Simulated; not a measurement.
# CrN (Fm-3m): which electronic and magnetic state is lowest

Task: compare starts of the moments and shells of CrN (Fm-3m) at a fixed cell.

Method: DFT PBE, scalar-relativistic, plane waves, PAW.

## 1. Starting point

Symmetry: Fm-3m, No. 225, cubic system. The conventional cell has a = 4.144 Å, b = 4.144 Å, c = 4.144 Å, α = 90.00°, β = 90.00°, γ = 90.00°. Around Cr (site symmetry m-3m) lie 6 N at 2.07 Å. N (site symmetry m-3m) is surrounded by 6 Cr at 2.07 Å.

Structure file:

```
CELL_PARAMETERS angstrom
0.00000 2.07200 2.07200
2.07200 0.00000 2.07200
2.07200 2.07200 0.00000
ATOMIC_POSITIONS crystal
Cr 0.00000 0.00000 0.00000
N 0.50000 0.50000 0.50000
```

The cell is the deposited one, not relaxed. An earlier run on this cell at PBE gave -0.52 GPa at 8.895 Å³/atom (14×14×14 mesh), a metal on this mesh, moments in the atoms' spheres Cr 2.09 μB.

## 2. No spin polarisation

Contents of input.yaml:

```yaml
crystal:
  lattice:
    - [0.0, 2.0720017665, 2.0720017665]
    - [2.0720017665, 0.0, 2.0720017665]
    - [2.0720017665, 2.0720017665, 0.0]
  atoms:
    - { symbol: Cr, position: [0.0, 0.0, 0.0] }
    - { symbol: "N", position: [0.5, 0.5, 0.5] }
basis:
  ecutwfc: 420
  ecutrho_ratio: 4
kpoints:
  mp_grid: { grid: [14, 14, 14] }
hamiltonian:
  xc: pbe
scf:
  occupations: { method: gaussian, width: 0.05 }
output:
  forces: true
  stress: true
  eigenvalues: true
```

The run is started by

```sh
> dft run input.yaml --threads 4 --pin off --max-ram 9216MiB --backend cpu --events-out ev --progress --plain --runs-dir out
```

Standard output, cut to the lines that bear on the results:

```text
Warning: RAYON_NUM_THREADS=4 ignored (pool sized by the plan → 4); use --threads N
[...]
Pseudopotentials: kind: paw
Pseudopotential: Cr, paw, valence charge 14, recommended cutoff 420 eV (normal), Cr.paw
Pseudopotential: N, paw, valence charge 5, recommended cutoff 420 eV (normal), N.paw
Functional definition: PBE
[...]
Crystal: 2 atoms, lattice volume = 17.791 Å³
Basis set: ecut = 420 eV, 331 PW (Γ), exchange–correlation on 40×40×40 points (8 copies of the dense FFT grid, shifted against one another)
Bands: 14, of which v1, the nominal top of the filled ones, is band 10 counted from 1 (9 counted from 0)
Symmetry: 48 space group operations
Space group: Fm-3m (ITA 225), of the structure as read, at distance tolerance 2.6e-5 Å
k-points: 104 of 2744
[...]
SCF iter   1: F=—  HF=-3762.100903 eV  |F-HF|=—  |Δ(HF+E_count)|=         —  Δρ=3.11e-3  dr2=3.28e-4  ethr=1.77e-3  ⟨swp⟩=3.6  Hψ=6181  notcnv=0
[...]
SCF iter   6: F=-3762.101787 eV  HF=-3762.101787 eV  |F-HF|=3.70e-10  |Δ(HF+E_count)|=   2.05e-9  Δρ=1.97e-6  dr2=4.39e-10  ethr=2.45e-11  ⟨swp⟩=1.7  Hψ=4516  notcnv=0
[...]
SCF converged after 6 iterations
Free energy (F): -3762.101787 eV
[...]
E sigma→0 (E₀):  -3762.099020 eV
Entropy (-TS):   -0.005535 eV (-2.767 meV/atom)
Fermi energy:    17.385951 eV
[...]
--- Forces (eV/Å), atoms counted from 1 ---
  atom   1  Cr    -0.00000000    -0.00000000    -0.00000000
  atom   2  N      0.00000000    -0.00000000     0.00000000
[...]
--- Stress (GPa, compression-positive) ---
      -19.919939       0.000000      -0.000000
        0.000000     -19.919939      -0.000000
        0.000000       0.000000     -19.919939
  P = ⅓ Tr σ = -19.9199 GPa (-199.199 kbar)
--- Band table (eV; the first three rows and the last of 104) ---
  k-point 0: bands = ["-55.1434", "-26.3811", "-26.3811", "-26.3811", "-0.3322", "15.4673", "15.4673", "15.4673", "15.7134", "15.7134", "15.7134", "16.5483", "16.5483", "23.0940"]
[...]
```

It took 0.53 s on 4 threads of Arm Neoverse V1, shared host; peak memory 0.3 GiB.

Read off: volume 8.895 Å³/atom, pressure -19.92 GPa, metallic.

## 3. Antiferromagnetic, doubled cell, propagation vector (0, 0, 1/2)

Contents of input.yaml:

```yaml
crystal:
  lattice:
    - [0.0, 2.0720017665, 2.0720017665]
    - [2.0720017665, 0.0, 2.0720017665]
    - [4.144003533, 4.144003533, 0.0]
  atoms:
    - { symbol: Cr, position: [0.0, 0.0, 0.0], spin: 3.0 }
    - { symbol: "N", position: [0.5, 0.5, 0.25] }
    - { symbol: Cr, position: [0.0, 0.0, 0.5], spin: -3.0 }
    - { symbol: "N", position: [0.5, 0.5, 0.75] }
basis:
  ecutwfc: 420
  ecutrho_ratio: 4
kpoints:
  mp_grid: { grid: [14, 14, 7] }
hamiltonian:
  xc: pbe
scf:
  occupations: { method: gaussian, width: 0.05 }
output:
  forces: true
  stress: true
  eigenvalues: true
  populations: true
  write_density: true
  write_potential: true
  elf: true
  volumetric_format: npy
magnetization:
  spin_polarized: true
```

The run is started by

```sh
> dft run input.yaml --threads 4 --pin off --max-ram 9216MiB --backend cpu --events-out ev --progress --plain --runs-dir out
```

Standard output:

```text
Warning: RAYON_NUM_THREADS=4 ignored (pool sized by the plan → 4); use --threads N
Engine: dft, aarch64-unknown-linux-gnu
[... 4 set-up lines as earlier in the session ...]
  parameter kappa = 0.804
  parameter beta = 0.06672455060314922
  exchange = pbe_x(kappa = kappa, mu = beta*pi^2/3)
  correlation = pbe_c(beta = beta)
Crystal: 4 atoms, lattice volume = 35.582 Å³
Basis set: ecut = 420 eV, 675 PW (Γ), exchange–correlation on 40×40×80 points (8 copies of the dense FFT grid, shifted against one another)
Bands: 27, of which v1, the nominal top of the filled ones, is band 19 counted from 1 (18 counted from 0)
Symmetry: 12 space group operations
Space group: R-3m (ITA 166), of the structure as read, at distance tolerance 3.3e-5 Å
Magnetic group: BNS 166.102 (UNI 1332), of the structure as read, at distance tolerance 3.3e-5 Å
k-points: 144 of 1372
Non-local potential: Cr, projectors of the file, l = 0: 3, l = 1: 2, l = 2: 3, l = 3: 1
Non-local potential: N, projectors of the file, l = 0: 2, l = 1: 2, l = 2: 1
PAW form: soft (Blöchl's): semilocal exchange-correlation on the pseudo side does not see the compensation charge
PAW one-centre angular grid: Cr, 590 points (default); XC on 64 Gauss nodes
PAW one-centre angular grid: N, 110 points (default); XC on 64 Gauss nodes
Initial density: superposition of atomic densities (chi_scale 0.1, normalization cell, long waves kept (reshape's long-wave potential 0.00 eV rms))
Starting moments: Σ|m| = 6 μB on 2 of 4 sites
Starting magnetic order: antiferromagnet; a translation exchanges its spin sublattices: spin-degenerate at every k-point
Initial wavefunctions: pseudopotential atomic-orbital guess
Functional: x = pbe(κ = 0.804, μ = 0.2195149727645171), c = pbe(β = 0.06672455060314922)
SCF iter   1: F=—  HF=-7527.458533 eV  |F-HF|=—  |Δ(HF+E_count)|=         —  Δρ=8.37e-2 (↑8.37e-2 ↓8.37e-2)  dr2=8.64e0  dr2_m=4.21e-1  M=0.000 μB ∫|m|=4.657 μB  β_m=0.30  ethr=3.10e-3  ⟨swp⟩=3.8  Hψ=13446  notcnv=0
Mixer restart at iter 1: flushing history
preconditioner: auto → Kerker (q_TF=auto, 2.758 Å⁻¹)  [metal: Δε(μ)=0.003 eV  Ē_g=9.715 eV  σ=0.050 eV  W_gap=0.03  n_scr=16 (ndim 8)  ℏωp=29.2 eV  f_vac=0.000  D(μ)=3.95/eV (n_scr^D=48)]
spin=Collinear: Kerker preconditioning applied to the charge; magnetization (m = ρ↑ − ρ↓) channel mixes plain (no charge-response kernel on spin).
SCF iter   2: F=—  HF=-7525.824363 eV  |F-HF|=—  |Δ(HF+E_count)|=    1.63e0  Δρ=4.37e-2 (↑4.37e-2 ↓4.37e-2)  dr2=2.06e0  dr2_m=1.70e-1  M=0.000 μB ∫|m|=5.102 μB  β_m=0.42  ethr=3.10e-3  ⟨swp⟩=3.4  Hψ=8371  notcnv=0  defer=164
SCF iter   3: F=—  HF=-7525.202337 eV  |F-HF|=—  |Δ(HF+E_count)|=   6.22e-1  Δρ=2.01e-2 (↑2.01e-2 ↓2.01e-2)  dr2=1.23e-1  dr2_m=6.34e-2  M=0.000 μB ∫|m|=5.273 μB  β_m=0.61  ethr=3.10e-3  ⟨swp⟩=2.3  Hψ=6677  notcnv=0  defer=154
SCF iter   4: F=—  HF=-7525.200421 eV  |F-HF|=—  |Δ(HF+E_count)|=   1.92e-3  Δρ=5.91e-3 (↑5.91e-3 ↓5.91e-3)  dr2=7.78e-3  dr2_m=6.23e-3  M=0.000 μB ∫|m|=5.291 μB  β_m=0.68  ethr=3.25e-4  ⟨swp⟩=2.9  Hψ=8409  notcnv=0  defer=154
SCF iter   5: F=—  HF=-7525.211205 eV  |F-HF|=—  |Δ(HF+E_count)|=   1.08e-2  Δρ=2.31e-3 (↑2.31e-3 ↓2.31e-3)  dr2=2.81e-3  dr2_m=8.01e-4  M=0.000 μB ∫|m|=5.301 μB  β_m=0.84  ethr=2.05e-5  ⟨swp⟩=2.1  Hψ=6272  notcnv=0  defer=154
SCF iter   6: F=—  HF=-7525.211308 eV  |F-HF|=—  |Δ(HF+E_count)|=   1.03e-4  Δρ=5.45e-4 (↑5.45e-4 ↓5.45e-4)  dr2=1.18e-4  dr2_m=6.13e-5  M=0.000 μB ∫|m|=5.297 μB  β_m=0.85  ethr=7.40e-6  ⟨swp⟩=2.4  Hψ=6676  notcnv=0  defer=154
SCF iter   7: F=—  HF=-7525.211323 eV  |F-HF|=—  |Δ(HF+E_count)|=   1.52e-5  Δρ=1.75e-4 (↑1.75e-4 ↓1.75e-4)  dr2=2.06e-5  dr2_m=4.52e-6  M=0.000 μB ∫|m|=5.299 μB  β_m=0.92  ethr=3.10e-7  ⟨swp⟩=2.2  Hψ=5434  notcnv=0  defer=154
SCF iter   8: F=—  HF=-7525.211365 eV  |F-HF|=—  |Δ(HF+E_count)|=   4.18e-5  Δρ=3.08e-5 (↑3.08e-5 ↓3.08e-5)  dr2=3.59e-7  dr2_m=1.95e-7  M=0.000 μB ∫|m|=5.300 μB  β_m=0.96  ethr=5.43e-8  ⟨swp⟩=2.0  Hψ=5388  notcnv=0  defer=154
SCF iter   9: F=—  HF=-7525.211365 eV  |F-HF|=—  |Δ(HF+E_count)|=   2.05e-7  Δρ=5.23e-6 (↑5.23e-6 ↓5.23e-6)  dr2=3.40e-8  dr2_m=5.29e-10  M=0.000 μB ∫|m|=5.300 μB  β_m=0.98  ethr=9.45e-10  ⟨swp⟩=2.0  Hψ=5177  notcnv=0  defer=154
SCF iter  10: F=-7525.211365 eV  HF=-7525.211365 eV  |F-HF|=4.09e-11  |Δ(HF+E_count)|=   4.21e-9  Δρ=5.27e-7 (↑5.27e-7 ↓5.27e-7)  dr2=3.05e-10  dr2_m=7.29e-12  M=0.000 μB ∫|m|=5.300 μB  ethr=8.96e-11  ⟨swp⟩=9.9  Hψ=20609  notcnv=0
SCF 1 converged in 10 iterations: F = -7525.211365 eV  dr2 = 3.05e-10
SCF converged after 10 iterations
Magnetization: 0.0000 μB (19.0000 up, 19.0000 down)
Absolute magnetization: 5.2980 μB (∫|ρ↑−ρ↓|, with the PAW one-centre terms)
Spin contamination: 2.5064 ħ² per cell (⟨S²⟩ above its minimum at these occupations)
Per-site moments (μB) at R_I (Å): [(2.1826640537070032, 0.8547007286812501), (-8.549279058748863e-18, 0.8547007286812501), (-2.1826640537070032, 0.8547007286812501), (-1.2867168263753812e-17, 0.8547007286812501)]
Free energy (F): -7525.211365 eV
Harris-Foulkes:  -7525.211365 eV  (|F-HF|=4.09e-11)
Internal energy: -7525.210685 eV  (E = F + TS)
E sigma→0 (E₀):  -7525.211025 eV
Entropy (-TS):   -0.000680 eV (-0.170 meV/atom)
Fermi energy:    17.159522 eV
--- Per-component energies (eV) ---
  E_band       = -284.913741
  E_kinetic    = 946.408407
  E_local      = -2797.955249  (includes V_loc(G=0)·N_el)
  E_nonlocal   = 252.759448
  E_hartree    = 1170.515301
  E_xc         = -399.115523
  E_vxc        = -508.618879  (∫ρ·V_xc dr)
  E_paw        = -2646.825101  (= ΣΔE_a)
  E_vpaw       = -518.538679  (= ΣTr[D̂ρ^β])
  E_aug_tail   = 0.000810  (compensation charges beyond the density's cutoff)
  E_ewald      = -4050.998779
  E_smearing   = -0.000680  (= −TS)
  E_closure    = -0.000000  (closes the sum)
  Σ components = -7525.211365   (vs F -7525.211365, Δ=0.00e0)
--- Forces (eV/Å), atoms counted from 1 ---
  atom   1  Cr    -0.00000000    -0.00000000     0.00000000
  atom   2  N     -0.00000000    -0.00000000     0.00000000
  atom   3  Cr     0.00000000    -0.00000000     0.00000000
  atom   4  N      0.00000000     0.00000000    -0.00000000
  max |Σ_I F_I| component: 9.47e-29 eV/Å
--- Stress (GPa, compression-positive) ---
        1.040461      -7.149269       7.149269
       -7.149269       1.040461       7.149269
        7.149269       7.149269       1.040461
  P = ⅓ Tr σ = 1.0405 GPa (10.405 kbar)
--- Band table (eV; the first three rows and the last of 288) ---
  k-point 0 ↑: bands = ["-56.0160", "-53.3926", "-27.4818", "-27.2496", "-27.2496", "-24.9474", "-24.6486", "-24.6486", "-0.1792", "2.4231", "8.9243", "11.8411", "11.8411", "15.3309", "15.3309", "15.4585", "15.6684", "15.6684", "15.6877", "16.7873", "16.7873", "18.5261", "18.5261", "19.1285", "22.0234", "22.0234", "23.2576"]
  k-point 1 ↑: bands = ["-56.0160", "-53.3927", "-27.4806", "-27.2496", "-27.2496", "-24.9492", "-24.6486", "-24.6486", "-0.0820", "2.2355", "9.2145", "11.9329", "11.9329", "14.7478", "14.9901", "14.9901", "15.4601", "15.4601", "16.0478", "17.4238", "17.4238", "18.4706", "18.4706", "19.0040", "21.8465", "21.8465", "23.5365"]
  k-point 2 ↑: bands = ["-56.0159", "-53.3927", "-27.4780", "-27.2495", "-27.2495", "-24.9530", "-24.6486", "-24.6486", "0.2007", "1.7676", "9.9861", "12.2013", "12.2013", "13.6457", "14.1757", "14.1757", "15.5161", "15.5161", "16.2556", "18.2773", "18.2773", "18.4801", "18.4801", "18.7527", "21.3616", "21.3616", "24.2149"]
  k-point 143 ↓: bands = ["-55.9897", "-53.3640", "-27.4372", "-27.3997", "-27.3704", "-24.9076", "-24.8174", "-24.7824", "2.2700", "2.2861", "10.4298", "10.5395", "11.2990", "11.6682", "12.2032", "12.2736", "16.1468", "16.5915", "16.7675", "18.7660", "18.9497", "19.1020", "19.5096", "19.5957", "20.6708", "21.1097", "27.9599"]
--- Löwdin populations: 4 sites ---
  site symbol       q [e]    m [muB]
     0     Cr     13.1074     2.5477
     1      N      5.8188     0.0000
     2     Cr     13.1074    -2.5477
     3      N      5.8188     0.0000
  spilling = 0.003882 (of n_electrons = 38.000000)
```

It took 4.4 s on 4 threads of Arm Neoverse V1, shared host; peak memory 0.51 GiB.

In short: volume 8.895 Å³/atom, pressure 1.04 GPa, metallic, moments in the atoms' spheres Cr 2.18, -2.18 μB.

Spin moments on the atoms, as numbers (put along z; the direction is arbitrary without spin–orbit coupling):

```tsv
atom	x (μB)	y (μB)	z (μB)
Cr1	0.00	0.00	2.18
Cr3	0.00	0.00	-2.18
```

Density in a lattice plane of the grid's cell (edges 2.93 and 5.86 Å, at 0.000 of the third edge), which holds Cr.

Values in e/Å³, 12 rows by 6 columns:
```
 7.31  6.65  0.76  0.24  0.24  1.07
 0.39  0.76  0.40  0.24  0.23  0.24
 0.21  0.24  0.24  0.21  0.24  0.24
 0.39  0.24  0.23  0.24  0.40  0.76
 7.31  1.07  0.24  0.24  0.76  6.65
22.77  7.38  0.41  0.21  0.41  7.38
 7.31  6.65  0.76  0.24  0.24  1.07
 0.39  0.76  0.40  0.24  0.23  0.24
 0.21  0.24  0.24  0.21  0.24  0.24
 0.39  0.24  0.23  0.24  0.40  0.76
 7.31  1.07  0.24  0.24  0.76  6.65
22.77  7.38  0.41  0.21  0.41  7.38
```
Columns run along the first of these edges and rows up along the second, over one cell in 6 and 12 even steps from the bottom left corner. Atoms in the plane (fractional): Cr at (0.00, 0.00), Cr at (0.00, 0.50).

ELF in the same plane.

Ten even steps from '0' (0.11) to '9' (0.94):
```
998510000148
677410011003
123200012100
000000011110
000000000000
001111000000
100121000232
630011001477
984100001589
997400000479
998510000148
677410011003
123200012100
000000011110
000000000000
001111000000
100121000232
630011001477
984100001589
997400000479
```
Columns run along the first of these edges and rows up along the second, over one cell in 12 and 20 even steps from the bottom left corner. Atoms in the plane (fractional): Cr at (0.00, 0.00), Cr at (0.00, 0.50).

Both are smooth fields of the valence electrons: close to the nuclei they are not physical.

Spin density (up less down) in a lattice plane of the grid's cell (edges 2.93 and 5.86 Å, at 0.000 of the third edge), which holds Cr.

Ten even steps from '0' (-4.15 e/Å³) to '9' (4.15 e/Å³):
```
886555555556
666555555555
555555555555
555555544455
555555544444
444555444444
444444444444
344444444433
134444444431
013444444431
113444444443
333444444444
444444444444
444444455544
544444555555
555444555555
555555555555
655555555566
865555555568
986555555568
```
Columns run along the first of these edges and rows up along the second, over one cell in 12 and 20 even steps from the bottom left corner. Atoms in the plane (fractional): Cr at (0.00, 0.00), Cr at (0.00, 0.50).

Outside the cores ELF peaks at 0.82 in the shell around N, 0.7 Å from N.

ELF in the plane through atom 1 (Cr) and two of its nearest N neighbours, 7.2 Å on a side, that atom in the middle and its first bond to the right.

Ten even steps from '0' (0.11) to '9' (0.94):
```
3027878730256520377787202
0002333210000000023332000
6200121002578752001210026
8503888404874684048983058
8604999505840485059984067
8402676304777873036762057
3100000001355531000000013
0014676420000000146764100
4037767840378730487677304
6048403850499940583048406
4037767840378730487677304
0014676410000000246764100
3100000001355531000000013
7502676303787774036762048
7604899505840485059994068
8503898404864784048883058
6200121002578752001210026
0002333200000000123332000
2027877730256520378787203
```
Atoms in the plane (Å from the middle): N (-2.1, 0.0), N (0.0, 2.1), Cr (-2.1, 2.1), N (0.0, -2.1), N (2.1, 0.0), Cr (-2.1, -2.1), Cr (0.0, 0.0), Cr (2.1, 2.1), Cr (2.1, -2.1).

(Part 1 of 2 ends here.)
